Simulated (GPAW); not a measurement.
Runs of GPAW 26.7.0 on TaRu. It takes space group P4/mmm (No. 123, tetragonal). The conventional cell has a = 3.053 Å, b = 3.053 Å, c = 3.389 Å, α = 90.00°, β = 90.00°, γ = 90.00°. Ta (site symmetry 4/mmm) has 8 Ru at 2.74 Å and 4 Ta at 3.05 Å as nearest neighbours. Ru (site symmetry 4/mmm) is surrounded by 8 Ta at 2.74 Å and 4 Ru at 3.05 Å. 

```tsv
task	level	potentials or basis	cell	smearing	smearing order	optimizer	fmax	max steps	target pressure	gap on the mesh (eV)	pressure (GPa)
electron localisation function	r2SCAN	GPAW PAW data sets (gpaw-data 1.2.1), pw	as given	fermi-dirac 0.05 eV	-	-	-	-	-	none	0.4
single point	PBE	GPAW PAW data sets (gpaw-data 1.2.1), pw	as given	gaussian 0.05 eV	-	-	-	-	-	none	(a)
relaxation of cell and atoms	RPBE+D3(BJ)	the program's PAW data sets (release 1.2.1) made for this functional, pw	relaxed to 5 GPa	methfessel-paxton 0.1 eV	1	FIRE	0.05 eV/Å	100	5 GPa	none	5.4
single point	LDA	the program's PAW data sets (release 1.2.1) made for this functional, pw	as given	gaussian 0.05 eV	-	-	-	-	-	none	-10.9
```

Alike in all rows: no spin polarisation; k mesh 9 × 9 × 8; cutoff (eV) 600.

Q: Estimate the missing entries.

A: (a) 3.3.

Caveats: the PAW data sets were made with another functional, which shifts forces and pressure a little (some runs); the real-space grid changes only in steps as the cell moves (some runs); this smearing can pin the Fermi level at a band edge (some runs); pairwise dispersion overbinds metals, which lowers pressure and volume (some runs).

A k mesh can miss the band edges, and the runs leave out spin-orbit coupling on Ru, Ta.

A gap of «none» marks a metal or a gap under the smearing width.

Run times: 4 timed runs behind this (inputs of 2 atoms) took 34 s to 9.5 min of wall time each, on one thread of Arm Neoverse V2. Among them: LDA single point, 34 s; PBE single point, 35 s; RPBE+D3(BJ) cell relaxation, 9.5 min. Each time covers all that its run computed. The hosts were shared with other jobs, which can slow a run.
